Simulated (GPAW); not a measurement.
# Mg2Ge (Fm-3m) in GPAW: single point with PBE

Aim: the single point of Mg2Ge with PBE.

All numbers are computed with GPAW 26.7.0; they aren't measurements. Logs are shortened: lines on timing, memory, paths and dates and some standing lists are left out, and cuts for length are marked. The log counts tension as positive stress, the text compression.

## Step 1: The crystal as given

It takes space group Fm-3m (No. 225, cubic). The conventional cell has a = 6.378 Å, b = 6.378 Å, c = 6.378 Å, α = 90.00°, β = 90.00°, γ = 90.00°. Ge (site symmetry m-3m) is surrounded by 8 Mg at 2.76 Å. Mg (site symmetry -43m) has 4 Ge at 2.76 Å as nearest neighbours.

## Step 2: Single point, PBE

Contents of run.py:

```python
from ase.dft.bandgap import bandgap
from ase.io import read, write
from ase.units import GPa
from gpaw import GPAW, PW

atoms = read('POSCAR')

calc = GPAW(mode=PW(800),
            xc='PBE',
            kpts={'size': (7, 7, 7), 'gamma': True},
            occupations={'name': 'methfessel-paxton', 'order': 0, 'width': 0.05},
            nbands=22,
            convergence={'density': 1e-05, 'energy': 1e-05},
            maxiter=150,
            txt='gpaw.txt')
atoms.calc = calc
energy = atoms.get_potential_energy()
forces = atoms.get_forces()
stress = atoms.get_stress()
calc.write('gs.gpw')
write('result.traj', atoms)
print(f'Energy: {energy:.6f} eV')
print('Forces (eV/A):')
print(forces.round(4))
print('Stress (GPa):', (stress / GPa).round(3))
print('Fermi level:', round(calc.get_fermi_level(), 4), 'eV')
print(f'Gap: {bandgap(calc)[0]:.4f} eV, direct: {bandgap(calc, direct=True)[0]:.4f} eV')
```

Contents of POSCAR:

```
Mg2Ge
1.0
    0.0000000000      3.1890000000      3.1890000000
    3.1890000000      0.0000000000      3.1890000000
    3.1890000000      3.1890000000      0.0000000000
Ge Mg
1 2
Direct
    0.0000000000      0.0000000000      0.0000000000
    0.7500000000      0.7500000000      0.7500000000
    0.2500000000      0.2500000000      0.2500000000
```

Potentials or basis: GPAW PAW data sets (gpaw-data 1.2.1), pw.

The run is started by

```bash
$ OMP_NUM_THREADS=1 python run.py
```

gpaw.txt:

```text
__  _  _
 | _ |_)|_||  |
 |__||  | ||/\| - 26.7.0

Input parameters:
  mode=PW(ecut=800.0),
  convergence={'density': 1e-05, 'energy': 1e-05},
  kpts=MonkhorstPack(size=(7, 7, 7), gamma=True),
  maxiter=150,
  nbands=22,
  occupations=Occupations(name='methfessel-paxton', order=0, width=0.05),
  xc=XC(name='PBE')

Diagonalizing LCAO Hamiltonian
Converting LCAO to pw mode

                      Mg

            Mg

       Ge

Atoms  # Å, Bohr magnetons
|   | symbol |        x |        y |        z |    initial magnetic moments |
|---|--------|----------|----------|----------|-----------------------------|
| 0 |     Ge | 0.000000 | 0.000000 | 0.000000 | ( 0.0000,  0.0000,  0.0000) |
| 1 |     Mg | 4.783500 | 4.783500 | 4.783500 | ( 0.0000,  0.0000,  0.0000) |
| 2 |     Mg | 1.594500 | 1.594500 | 1.594500 | ( 0.0000,  0.0000,  0.0000) |

Unit cell  # Å
| periodic |        x |        y |        z |  lengths |    angles |
|----------|----------|----------|----------|----------|-----------|
|      yes | 0.000000 | 3.189000 | 3.189000 | 4.509927 | 60.000000 |
|      yes | 3.189000 | 0.000000 | 3.189000 | 4.509927 | 60.000000 |
|      yes | 3.189000 | 3.189000 | 0.000000 | 4.509927 | 60.000000 |

Number of symmetries: 48
Symmetry operations  # r_c * U_cc + t_c -> r_c
|    | kind |            matrix            |
|----|------|------------------------------|
|  0 |  σ   |  1, 0, 0,  1, 0,-1,  1,-1, 0 |
|  1 |  C2  |  1, 0, 0,  1,-1, 0,  1, 0,-1 |
|  2 |  E   |  1, 0, 0,  0, 1, 0,  0, 0, 1 |
|  3 |  σ   |  1, 0, 0,  0, 0, 1,  0, 1, 0 |
|  4 |  C4  |  1, 0,-1,  1, 0, 0,  1,-1, 0 |
|  5 |  S6  |  1, 0,-1,  1,-1, 0,  1, 0, 0 |
|  6 |  σ   |  1, 0,-1,  0, 1,-1,  0, 0,-1 |
|  7 |  C3  |  1, 0,-1,  0, 0,-1,  0, 1,-1 |
|  8 |  S6  |  1,-1, 0,  1, 0, 0,  1, 0,-1 |
|  9 |  C4  |  1,-1, 0,  1, 0,-1,  1, 0, 0 |
| 10 |  C3  |  1,-1, 0,  0,-1, 1,  0,-1, 0 |
| 11 |  σ   |  1,-1, 0,  0,-1, 0,  0,-1, 1 |
| 12 |  σ   |  0, 1, 0,  1, 0, 0,  0, 0, 1 |
| 13 |  C4  |  0, 1, 0,  0, 1,-1, -1, 1, 0 |
| 14 |  C3  |  0, 1, 0,  0, 0, 1,  1, 0, 0 |
| 15 |  S6  |  0, 1, 0, -1, 1, 0,  0, 1,-1 |
| 16 |  C2  |  0, 1,-1,  1, 0,-1,  0, 0,-1 |
| 17 |  σ   |  0, 1,-1,  0, 1, 0, -1, 1, 0 |
| 18 |  S4  |  0, 1,-1,  0, 0,-1,  1, 0,-1 |
| 19 |  C4  |  0, 1,-1, -1, 1, 0,  0, 1, 0 |
| 20 |  C3  |  0, 0, 1,  1, 0, 0,  0, 1, 0 |
| 21 |  σ   |  0, 0, 1,  0, 1, 0,  1, 0, 0 |
| 22 |  S6  |  0, 0, 1,  0,-1, 1, -1, 0, 1 |
| 23 |  C4  |  0, 0, 1, -1, 0, 1,  0,-1, 1 |
| 24 |  S4  |  0, 0,-1,  1, 0,-1,  0, 1,-1 |
| 25 |  C3  |  0, 0,-1,  0, 1,-1,  1, 0,-1 |
| 26 |  C2  |  0, 0,-1,  0,-1, 0, -1, 0, 0 |
| 27 |  S6  |  0, 0,-1, -1, 0, 0,  0,-1, 0 |
| 28 |  S4  |  0,-1, 1,  1,-1, 0,  0,-1, 0 |
| 29 |  C4  |  0,-1, 1,  0, 0, 1, -1, 0, 1 |
| 30 |  C2  |  0,-1, 1,  0,-1, 0,  1,-1, 0 |
| 31 |  σ   |  0,-1, 1, -1, 0, 1,  0, 0, 1 |
| 32 |  C3  |  0,-1, 0,  1,-1, 0,  0,-1, 1 |
| 33 |  S6  |  0,-1, 0,  0, 0,-1, -1, 0, 0 |
| 34 |  S4  |  0,-1, 0,  0,-1, 1,  1,-1, 0 |
| 35 |  C2  |  0,-1, 0, -1, 0, 0,  0, 0,-1 |
| 36 |  C2  | -1, 1, 0,  0, 1, 0,  0, 1,-1 |
| 37 |  S6  | -1, 1, 0,  0, 1,-1,  0, 1, 0 |
| 38 |  S4  | -1, 1, 0, -1, 0, 1, -1, 0, 0 |
| 39 |  C3  | -1, 1, 0, -1, 0, 0, -1, 0, 1 |
| 40 |  S6  | -1, 0, 1,  0, 0, 1,  0,-1, 1 |
| 41 |  C2  | -1, 0, 1,  0,-1, 1,  0, 0, 1 |
| 42 |  C3  | -1, 0, 1, -1, 1, 0, -1, 0, 0 |
| 43 |  S4  | -1, 0, 1, -1, 0, 0, -1, 1, 0 |
| 44 |  C2  | -1, 0, 0,  0, 0,-1,  0,-1, 0 |
| 45 |  i   | -1, 0, 0,  0,-1, 0,  0, 0,-1 |
| 46 |  σ   | -1, 0, 0, -1, 1, 0, -1, 0, 1 |
| 47 |  C2  | -1, 0, 0, -1, 0, 1, -1, 1, 0 |

BZ-sampling:
  Number of BZ points: 343
  Number of IBZ points: 20

  Monkhorst-Pack size: [7, 7, 7]
  Monkhorst-Pack shift: [0, 0, 0]

K-points  # in reciprocal-cell coordinates
|     |                                coordinates |     weight |
|-----|--------------------------------------------|------------|
|   0 | (  0.00000000,   0.00000000,   0.00000000) | 0.00291545 |
|   1 | (  0.14285714,   0.14285714,   0.00000000) | 0.01749271 |
|   2 | (  0.14285714,   0.14285714,   0.14285714) | 0.02332362 |
|   3 | (  0.28571429,   0.14285714,   0.14285714) | 0.03498542 |
|   4 | (  0.28571429,   0.28571429,   0.00000000) | 0.01749271 |
|   5 | (  0.28571429,   0.28571429,   0.14285714) | 0.06997085 |
|   6 | (  0.28571429,   0.28571429,   0.28571429) | 0.02332362 |
|   7 | (  0.42857143,  -0.28571429,  -0.28571429) | 0.03498542 |
|   8 | (  0.42857143,   0.28571429,  -0.42857143) | 0.13994169 |
|   9 | (  0.42857143,   0.28571429,  -0.28571429) | 0.06997085 |
| ... |                                            |            |
|  19 | (  0.42857143,   0.42857143,   0.42857143) | 0.02332362 |

Plane wave coefficients: 3383
Cutoff: 800.0 eV

Spin-components: 1 (collinear spins)
Bands:           22
Projectors:      15
Spin-degeneracy: 2
Datatype:        complex128

Parallelization:
  kpt:    1
  domain: 1
  band:   1

Density:
  Valence electrons: 24.0
  Components: 1
  Grid points: [30 30 30]
  Charge: 0.0  # |e|

Potential:
  Grid points: [30 30 30]

species:
  Ge:
    name:    Germanium
    Z:       32.0
    valence: 4
    core:    28
    charge:  0.0  # [|e|]
    compensation charges:
      type: gauss
      rc: 0.32  # [Å]
      lmax: 2
    cutoffs:
      filter: 1.77  # [Å]
      core: 3.42  # [Å]
    projectors
    | kind |    occ | energy [eV] | rcut [Å] |
    |------|--------|-------------|----------|
    |   4s |  2.000 |     -11.726 |    1.005 |
    |   4p |  2.000 |      -3.896 |    1.005 |
    |    s |        |      15.485 |    1.005 |
    |    p |        |      23.315 |    1.005 |
    |    d |        |       0.000 |    1.005 |

    Using partial waves for Ge as LCAO basis

  Mg:
    name:    Magnesium
    Z:       12.0
    valence: 10
    core:    2
    charge:  0.0  # [|e|]
    compensation charges:
      type: gauss
      rc: 0.33  # [Å]
      lmax: 2
    cutoffs:
      filter: 1.86  # [Å]
      core: 0.54  # [Å]
    projectors
    | kind |    occ | energy [eV] | rcut [Å] |
    |------|--------|-------------|----------|
    |   2s |  2.000 |     -79.840 |    1.090 |
    |   3s |  2.000 |      -4.705 |    1.090 |
    |   2p |  6.000 |     -46.613 |    1.085 |
    |   3p |  0.000 |      -1.330 |    1.085 |
    |    d |        |       0.000 |    1.037 |

    Using partial waves for Mg as LCAO basis

Reference energy: -67996.927630  # eV

eigensolver:
  PPCG
  Converge bands: occupied
  niter=2

density mixing:
  MSR1-Mixer
  Pratt-step length: 0.05
  Maximum mixing coefficient: 0.75
  Old densities: 10
  SVD Regularization: 0.005
  Good broyden scale: 1.0
  Trust region scale: 1.0
  Backstep threshold: 4.0
  History deletion threshold: 6.0
  Fourier metric: weight=20.0, sigma=0.015

occupation numbers:
  Methfessel-Paxton:
    width: 0.0500  # eV
    order: 0

poisson solver:
  ecut: 6400.0  # eV

xc functional:
  name: PBE with 2 nearest neighbor stencil

convergence criteria:
[... 6 lines left out ...]
|iter     | |      energy | eigst |  dens |
|---------|-|-------------|-------|-------|
|iter:   1| |   -8.861594 | +0.24 |       |
|iter:   2| |   -8.800419 | -1.99 | -1.17 |
|iter:   3| |   -8.550501 | -1.69 | -1.20 |
|iter:   4| |   -8.553960 | -3.29 | -1.84 |
|iter:   5| |   -8.554661 | -3.91 | -2.30 |
|iter:   6| |   -8.554672 | -5.56 | -3.52 |
|iter:   7| |   -8.554674c| -6.61 | -3.93 |
|iter:   8| |   -8.554674c| -7.85c| -4.80 |
|iter:   9| |   -8.554674c| -8.93c| -5.74c|

Converged in 9 steps
Energy contributions relative to reference atoms: (reference = -67996.927630)

Energy contributions:
  Kinetic:          10.498794
  Coulomb:          -6.271726
  Zero:             -0.049817
  External:          0.000000
  Xc:              -12.731924
  Entropy:          -0.000001
  Spinorbit:         0.000000
  ----------------------------
  Free energy:      -8.554675
  Extrapolated:     -8.554674

dipole moment: (-20.795210, -20.795210, -20.795210)  # |e|*Ang

Fermi level: 4.682
Eigenvalues  # (at kpt = [0.000, 0.000, 0.000])
| band index |      eig [eV] | occ [0-2] |
|------------|---------------|-----------|
|          0 |       -71.663 |     2.000 |
|        ... |               |           |
|          4 |       -38.447 |     2.000 |
|          5 |       -38.433 |     2.000 |
|          6 |       -38.433 |     2.000 |
|          7 |       -38.433 |     2.000 |
|          8 |        -5.195 |     2.000 |
|          9 |         4.553 |     2.000 |
|         10 |         4.553 |     2.000 |
|         11 |         4.553 |     2.000 |
|         12 |         5.633 |     0.000 |
|         13 |         7.359 |     0.000 |
|         14 |         7.359 |     0.000 |
|         15 |         7.359 |     0.000 |
|         16 |        10.647 |     0.000 |
|         17 |        10.647 |     0.000 |
|         18 |        10.754 |     0.000 |
|         19 |        11.637 |     0.000 |
|        ... |               |           |
|         21 |        11.637 |     0.000 |

Gap: 0.265 eV
Transition (v -> c):
  (s=0, k=0, n=11, [0.00, 0.00, 0.00]) -> (s=0, k=16, n=12, [0.43, 0.43, 0.00])
Direct/indirect transitions are different
Direct gap: 1.080 eV
Transition at: (s=0, k=0, n=11, [0.00, 0.00, 0.00])

Forces  # eV/Ang
|        x |        y |       z |
|----------|----------|---------|
|  0.00000 |  0.00000 | 0.00000 |  # Ge   0
|  0.00000 |  0.00000 | 0.00000 |  # Mg   1
| -0.00000 | -0.00000 | 0.00000 |  # Mg   2

Stress tensor  # eV/Ang^3
|         x |         y |         z |
|-----------|-----------|-----------|
| -0.007151 | -0.000000 |  0.000000 |
| -0.000000 | -0.007151 |  0.000000 |
|  0.000000 |  0.000000 | -0.007151 |

# Writing to gs.gpw (mode='')
```

Wall time 47 s (1 thread of Arm Neoverse N1, shared host); peak memory 0.2 GiB.

Results:

* Free energy: -8.5547 eV
* Pressure: 1.1 GPa
* Band gap on the k mesh: 0.26 eV, indirect (least direct gap 1.08 eV)

Caveat: an odd mesh through Γ misses points on the zone boundary, where band edges often lie.
